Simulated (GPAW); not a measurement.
# Nb2GaC (P6_3/mmc) in GPAW: notebook

One crystal, Nb2GaC, is run at these levels: PBEsol, LDA; tasks: band structure.

Program: GPAW 26.7.0. These are calculated values, not measurements. Logs are shortened: lines on timing, memory, paths and dates and some standing lists are left out, and cuts for length are marked. The log counts tension as positive stress, the text compression.

## Step 1: Starting point

The structure is hexagonal, space group P6_3/mmc (No. 194). The conventional cell has a = 3.150 Å, b = 3.150 Å, c = 13.597 Å, α = 90.00°, β = 90.00°, γ = 120.00°. Nb (site symmetry 3m) is surrounded by 3 C at 2.20 Å. Ga (site symmetry -6m2) has 6 Nb at 2.83 Å and 6 Ga at 3.15 Å as nearest neighbours. Around C (site symmetry -3m) lie 6 Nb at 2.20 Å.

The cell comes from a database or a generator and needn't be the stable form of this composition.

## Step 2: Band structure, PBEsol

File run.py:

```python
from ase import Atoms
from ase.dft.bandgap import bandgap
from ase.io import write
from ase.units import GPa
from gpaw import GPAW, PW, setup_paths

setup_paths.insert(0, '.')

atoms = Atoms(['Nb', 'Nb', 'Nb', 'Nb', 'Ga', 'Ga', 'C', 'C'],
              cell=[[3.1497489478, 0.0, 0.0],
                    [-1.5748744739, 2.7277626044, 0.0],
                    [0.0, 0.0, 13.59695923]],
              scaled_positions=[[0.6666666667, 0.3333333333, 0.59058061],
                                [0.3333333333, 0.6666666667, 0.40941939],
                                [0.3333333333, 0.6666666667, 0.09058061],
                                [0.6666666667, 0.3333333333, 0.90941939],
                                [0.3333333333, 0.6666666667, 0.75],
                                [0.6666666667, 0.3333333333, 0.25],
                                [0.0, 0.0, 0.5],
                                [0.0, 0.0, 0.0]],
              pbc=True)

calc = GPAW(mode=PW(800),
            xc='PBEsol',
            kpts={'size': (6, 6, 2), 'gamma': True},
            occupations={'name': 'fermi-dirac', 'width': 0.05},
            nbands=60,
            convergence={'density': 1e-05, 'energy': 1e-05},
            maxiter=150,
            txt='gpaw.txt')
atoms.calc = calc
energy = atoms.get_potential_energy()
forces = atoms.get_forces()
stress = atoms.get_stress()
calc.write('gs.gpw')
write('result.traj', atoms)
print(f'Energy: {energy:.6f} eV')
print('Forces (eV/A):')
print(forces.round(4))
print('Stress (GPa):', (stress / GPa).round(3))
print('Fermi level:', round(calc.get_fermi_level(), 4), 'eV')
print(f'Gap: {bandgap(calc)[0]:.4f} eV, direct: {bandgap(calc, direct=True)[0]:.4f} eV')

path = atoms.cell.bandpath('GMKGALHA,LM,KH', npoints=80, eps=1e-4)
bs_calc = calc.fixed_density(kpts=path, symmetry='off', nbands=87,
                             convergence={'bands': 'CBM+6.0', 'eigenstates': 1e-6}, txt='bands.txt')
bs = bs_calc.band_structure()
bs.write('bs.json')
print(f'Gap on the path: {bandgap(bs_calc)[0]:.4f} eV')
```

Potentials or basis: PAW data sets generated in the run's folder for this functional, pw.

Started as:

```bash
gpaw-setup -f PBEsol C Ga Nb
OMP_NUM_THREADS=1 python run.py
```

gpaw.txt:

```text
__  _  _
 | _ |_)|_||  |
 |__||  | ||/\| - 26.7.0

Input parameters:
  mode=PW(ecut=800.0),
  convergence={'density': 1e-05, 'energy': 1e-05},
  kpts=MonkhorstPack(size=(6, 6, 2), gamma=True),
  maxiter=150,
  nbands=60,
  occupations=Occupations(name='fermi-dirac', width=0.05),
  xc=XC(name='PBEsol')

Diagonalizing LCAO Hamiltonian
Converting LCAO to pw mode

            Nb

         Ga

            Nb

       C Nb

            Ga

         Nb

       C

Atoms  # Å, Bohr magnetons
|   | symbol |         x |        y |         z |    initial magnetic moments |
|---|--------|-----------|----------|-----------|-----------------------------|
| 0 |     Nb |  1.574874 | 0.909254 |  8.030100 | ( 0.0000,  0.0000,  0.0000) |
| 1 |     Nb | -0.000000 | 1.818508 |  5.566859 | ( 0.0000,  0.0000,  0.0000) |
| 2 |     Nb | -0.000000 | 1.818508 |  1.231621 | ( 0.0000,  0.0000,  0.0000) |
| 3 |     Nb |  1.574874 | 0.909254 | 12.365338 | ( 0.0000,  0.0000,  0.0000) |
| 4 |     Ga | -0.000000 | 1.818508 | 10.197719 | ( 0.0000,  0.0000,  0.0000) |
| 5 |     Ga |  1.574874 | 0.909254 |  3.399240 | ( 0.0000,  0.0000,  0.0000) |
| 6 |      C |  0.000000 | 0.000000 |  6.798480 | ( 0.0000,  0.0000,  0.0000) |
| 7 |      C |  0.000000 | 0.000000 |  0.000000 | ( 0.0000,  0.0000,  0.0000) |

Unit cell  # Å
| periodic |         x |        y |         z |   lengths |     angles |
|----------|-----------|----------|-----------|-----------|------------|
|      yes |  3.149749 | 0.000000 |  0.000000 |  3.149749 |  90.000000 |
|      yes | -1.574874 | 2.727763 |  0.000000 |  3.149749 |  90.000000 |
|      yes |  0.000000 | 0.000000 | 13.596959 | 13.596959 | 120.000000 |

Number of symmetries: 12
Symmetry operations  # r_c * U_cc + t_c -> r_c
|    | kind |            matrix            |
|----|------|------------------------------|
|  0 |  σ   |  1, 1, 0,  0,-1, 0,  0, 0, 1 |
|  1 |  S6  |  1, 1, 0, -1, 0, 0,  0, 0,-1 |
|  2 |  E   |  1, 0, 0,  0, 1, 0,  0, 0, 1 |
|  3 |  C2  |  1, 0, 0, -1,-1, 0,  0, 0,-1 |
|  4 |  C2  |  0, 1, 0,  1, 0, 0,  0, 0,-1 |
|  5 |  C3  |  0, 1, 0, -1,-1, 0,  0, 0, 1 |
|  6 |  S6  |  0,-1, 0,  1, 1, 0,  0, 0,-1 |
|  7 |  σ   |  0,-1, 0, -1, 0, 0,  0, 0, 1 |
|  8 |  σ   | -1, 0, 0,  1, 1, 0,  0, 0, 1 |
|  9 |  i   | -1, 0, 0,  0,-1, 0,  0, 0,-1 |
| 10 |  C3  | -1,-1, 0,  1, 0, 0,  0, 0, 1 |
| 11 |  C2  | -1,-1, 0,  0, 1, 0,  0, 0,-1 |

BZ-sampling:
  Number of BZ points: 72
  Number of IBZ points: 14

  Monkhorst-Pack size: [6, 6, 2]
  Monkhorst-Pack shift: [0.08333333333333333, 0.08333333333333333, 0.25]

K-points  # in reciprocal-cell coordinates
|     |                                coordinates |     weight |
|-----|--------------------------------------------|------------|
|   0 | (  0.00000000,   0.00000000,   0.00000000) | 0.01388889 |
|   1 | (  0.00000000,   0.00000000,   0.50000000) | 0.01388889 |
|   2 | (  0.16666667,   0.00000000,   0.00000000) | 0.08333333 |
|   3 | (  0.16666667,   0.00000000,   0.50000000) | 0.08333333 |
|   4 | (  0.33333333,  -0.16666667,   0.00000000) | 0.08333333 |
|   5 | (  0.33333333,  -0.16666667,   0.50000000) | 0.08333333 |
|   6 | (  0.33333333,   0.00000000,   0.00000000) | 0.08333333 |
|   7 | (  0.33333333,   0.00000000,   0.50000000) | 0.08333333 |
|   8 | (  0.33333333,   0.33333333,   0.00000000) | 0.02777778 |
|   9 | (  0.33333333,   0.33333333,   0.50000000) | 0.02777778 |
| ... |                                            |            |
|  13 | (  0.50000000,   0.50000000,   0.50000000) | 0.04166667 |

Plane wave coefficients: 6050
Cutoff: 800.0 eV

Spin-components: 1 (collinear spins)
Bands:           60
Projectors:      44
Spin-degeneracy: 2
Datatype:        complex128

Parallelization:
  kpt:    1
  domain: 1
  band:   1

Density:
  Valence electrons: 66.0
  Components: 1
  Grid points: [21 21 90]
  Charge: 0.0  # |e|

Potential:
  Grid points: [21 21 90]

species:
  Nb:
    name:    Niobium
    Z:       41.0
    valence: 13
    core:    28
    charge:  0.0  # [|e|]
    compensation charges:
      type: gauss
      rc: 0.40  # [Å]
      lmax: 2
    cutoffs:
      filter: 2.35  # [Å]
      core: 1.51  # [Å]
    projectors
    | kind |    occ | energy [eV] | rcut [Å] |
    |------|--------|-------------|----------|
    |   4s |  2.000 |     -58.318 |    1.323 |
    |   5s |  1.000 |      -4.011 |    1.323 |
    |   4p |  6.000 |     -34.497 |    1.323 |
    |   5p |  0.000 |      -1.086 |    1.323 |
    |   4d |  4.000 |      -3.056 |    1.244 |
    |    d |        |      24.155 |    1.244 |

    Using partial waves for Nb as LCAO basis

  Ga:
    name:    Gallium
    Z:       31.0
    valence: 3
    core:    28
    charge:  0.0  # [|e|]
    compensation charges:
      type: gauss
      rc: 0.37  # [Å]
      lmax: 2
    cutoffs:
      filter: 2.06  # [Å]
      core: 4.17  # [Å]
    projectors
    | kind |    occ | energy [eV] | rcut [Å] |
    |------|--------|-------------|----------|
    |   4s |  2.000 |      -8.959 |    1.164 |
    |   4p |  1.000 |      -2.572 |    1.164 |
    |    s |        |      18.252 |    1.164 |
    |    p |        |      24.640 |    1.164 |
    |    d |        |       0.000 |    1.164 |

    Using partial waves for Ga as LCAO basis

  C:
    name:    Carbon
    Z:       6.0
    valence: 4
    core:    2
    charge:  0.0  # [|e|]
    compensation charges:
      type: gauss
      rc: 0.20  # [Å]
      lmax: 2
    cutoffs:
      filter: 1.14  # [Å]
      core: 1.14  # [Å]
    projectors
    | kind |    occ | energy [eV] | rcut [Å] |
    |------|--------|-------------|----------|
    |   2s |  2.000 |     -13.648 |    0.635 |
    |   2p |  2.000 |      -5.232 |    0.635 |
    |    s |        |      13.563 |    0.635 |
    |    p |        |      21.979 |    0.635 |
    |    d |        |       0.000 |    0.635 |

    Using partial waves for C as LCAO basis

Reference energy: -523129.242710  # eV

eigensolver:
  PPCG
  Converge bands: occupied
  niter=2

density mixing:
  MSR1-Mixer
  Pratt-step length: 0.05
  Maximum mixing coefficient: 0.75
  Old densities: 10
  SVD Regularization: 0.005
  Good broyden scale: 1.0
  Trust region scale: 1.0
  Backstep threshold: 4.0
  History deletion threshold: 6.0
  Fourier metric: weight=20.0, sigma=0.015

occupation numbers:
  Fermi-Dirac:
    width: 0.0500  # eV

poisson solver:
  ecut: 6400.0  # eV

xc functional:
  name: PBEsol with 2 nearest neighbor stencil

convergence criteria:
- Maximum integral of absolute [dens]ity change: 1e-05 electrons / valence electron
- Maximum [total energy] change in last 3 cyles: 1e-05 eV / valence electron
- Maximum integral of absolute [eigenst]ate change: 4e-08 eV^2 / valence electron
maximum number of iterations: 150

SCF iterations
|iter     | |      energy | eigst |  dens |
|---------|-|-------------|-------|-------|
|iter:   1| |  -84.304973 | +0.25 |       |
|iter:   2| |  -81.741934 | -1.60 | -0.85 |
|iter:   3| |  -76.005219 | -0.50 | -0.91 |
|iter:   4| |  -76.370230 | -1.31 | -1.43 |
|iter:   5| |  -75.265743 | -1.96 | -1.39 |
|iter:   6| |  -75.255670 | -2.85 | -1.84 |
|iter:   7| |  -75.253571 | -3.86 | -2.61 |
|iter:   8| |  -75.253561 | -5.15 | -3.18 |
|iter:   9| |  -75.253583c| -6.62 | -3.89 |
|iter:  10| |  -75.253620c| -7.48c| -4.43 |
|iter:  11| |  -75.253585c| -7.72c| -3.53 |
|iter:  12| |  -75.253584c| -8.52c| -5.21c|

Converged in 12 steps
Energy contributions relative to reference atoms: (reference = -523129.242710)

Energy contributions:
  Kinetic:          27.991128
  Coulomb:         -46.648086
  Zero:             -0.358937
  External:          0.000000
  Xc:              -56.218358
  Entropy:          -0.038664
  Spinorbit:         0.000000
  ----------------------------
  Free energy:     -75.272916
  Extrapolated:    -75.253584

dipole moment: (-6.262552, -10.847058, -27.034523)  # |e|*Ang

Fermi level: 10.426
Eigenvalues  # (at kpt = [0.000, 0.000, 0.000])
| band index |      eig [eV] | occ [0-2] |
|------------|---------------|-----------|
|          0 |       -44.696 |     2.000 |
|        ... |               |           |
|         26 |         7.871 |     2.000 |
|         27 |         8.857 |     2.000 |
|         28 |         9.136 |     2.000 |
|         29 |         9.740 |     2.000 |
|         30 |         9.982 |     2.000 |
|         31 |         9.982 |     2.000 |
[... 8 lines left out ...]
|         40 |        12.464 |     0.000 |
|         41 |        12.464 |     0.000 |
|        ... |               |           |
|         59 |        23.684 |     0.000 |

No gap
No difference between direct/indirect transitions

Forces  # eV/Ang
|        x |        y |        z |
|----------|----------|----------|
|  0.00000 |  0.00000 | -0.31238 |  # Nb   0
| -0.00000 |  0.00000 |  0.31238 |  # Nb   1
| -0.00000 | -0.00000 | -0.31240 |  # Nb   2
|  0.00000 |  0.00000 |  0.31240 |  # Nb   3
| -0.00000 |  0.00000 | -0.00004 |  # Ga   4
|  0.00000 |  0.00000 |  0.00004 |  # Ga   5
|  0.00000 |  0.00000 |  0.00000 |  # C    6
|  0.00000 |  0.00000 |  0.00000 |  # C    7

Stress tensor  # eV/Ang^3
|         x |         y |        z |
|-----------|-----------|----------|
|  0.050701 | -0.000000 | 0.000000 |
| -0.000000 |  0.050701 | 0.000000 |
|  0.000000 |  0.000000 | 0.038591 |

# Writing to gs.gpw (mode='')
```

Run time: 7.8 min. Hardware: 1 thread of Arm Neoverse V2, shared host; peak memory 1.2 GiB.

What came out:

```
Free energy             : -75.2729 eV
Pressure                : -7.5 GPa
Largest force           : 0.312 eV/Å
Band gap along the path : none (metal or under the smearing width)
```

Forces in eV/Å, atoms in the order of the input:
```
Nb   0.000  0.000 -0.312
Nb   0.000  0.000  0.312
Nb   0.000  0.000 -0.312
Nb   0.000  0.000  0.312
Ga   0.000  0.000  0.000
Ga   0.000  0.000  0.000
C    0.000  0.000  0.000
C    0.000  0.000  0.000
```

Stress tensor (GPa, compression positive):
```
-8.12  0.00  0.00
 0.00 -8.12  0.00
 0.00  0.00 -6.18
```

Levels at the corners of the path, in eV from the Fermi level:
```
point  band 31  band 32  band 33  band 34  band 35  band 36
    Γ    -0.44    -0.44    -0.40    -0.40     0.88     0.88
    M    -1.52    -1.40     1.21     1.63     1.84     1.90
    K    -1.54    -1.54    -1.24     0.01     0.75     0.75
    Γ    -0.44    -0.44    -0.40    -0.40     0.88     0.88
    A    -0.42    -0.42    -0.42    -0.42     0.97     0.97
    L    -1.46    -1.46     1.51     1.51     1.81     1.81
    H    -1.45    -1.45    -0.64    -0.64     0.68     0.68
    A    -0.42    -0.42    -0.42    -0.42     0.97     0.97
    L    -1.46    -1.46     1.51     1.51     1.81     1.81
    M    -1.52    -1.40     1.21     1.63     1.84     1.90
    K    -1.54    -1.54    -1.24     0.01     0.75     0.75
    H    -1.45    -1.45    -0.64    -0.64     0.68     0.68
```

Caveat: the k mesh is coarse (spacing up to 0.38 Å⁻¹), so the values aren't converged.

## Step 3: Band structure, LDA

Changes to run.py since step 2:

```diff
@@ -4,5 +4,3 @@
 from ase.units import GPa
-from gpaw import GPAW, PW, setup_paths
-
-setup_paths.insert(0, '.')
+from gpaw import GPAW, PW
 
@@ -23,3 +21,3 @@
 calc = GPAW(mode=PW(800),
-            xc='PBEsol',
+            xc='LDA',
             kpts={'size': (6, 6, 2), 'gamma': True},
```

Potentials or basis: the program's PAW data sets (release 1.2.1) made for this functional, pw.

Started as:

```bash
OMP_NUM_THREADS=1 python run.py
```

Wall time 8 min (1 thread of Arm Neoverse V2, shared host); peak memory 1.2 GiB.

Results (log left out):

* Free energy: -78.1504 eV
* Pressure: -11.7 GPa
* Largest force: 0.467 eV/Å
* Band gap along the path: none (metal or under the smearing width)

Forces in eV/Å, atoms in the order of the input:
```
Nb   0.000  0.000 -0.467
Nb   0.000  0.000  0.467
Nb   0.000  0.000 -0.467
Nb   0.000  0.000  0.467
Ga   0.000  0.000  0.000
Ga   0.000  0.000  0.000
C    0.000  0.000  0.000
C    0.000  0.000  0.000
```

Stress tensor (GPa, compression positive):
```
-12.07   0.00   0.00
  0.00 -12.07   0.00
  0.00   0.00 -11.05
```

Levels at the corners of the path, in eV from the Fermi level:
```tsv
point	band 31	band 32	band 33	band 34	band 35	band 36
Γ	-0.45	-0.45	-0.41	-0.41	0.87	0.87
M	-1.49	-1.38	1.20	1.64	1.83	1.89
K	-1.52	-1.52	-1.22	0.02	0.72	0.72
Γ	-0.45	-0.45	-0.41	-0.41	0.87	0.87
A	-0.43	-0.43	-0.43	-0.43	0.97	0.97
L	-1.44	-1.44	1.50	1.50	1.81	1.81
H	-1.42	-1.42	-0.63	-0.63	0.65	0.65
A	-0.43	-0.43	-0.43	-0.43	0.97	0.97
L	-1.44	-1.44	1.50	1.50	1.81	1.81
M	-1.49	-1.38	1.20	1.64	1.83	1.89
K	-1.52	-1.52	-1.22	0.02	0.72	0.72
H	-1.42	-1.42	-0.63	-0.63	0.65	0.65
```

Caveat: the k mesh is coarse (spacing up to 0.38 Å⁻¹), so the values aren't converged.
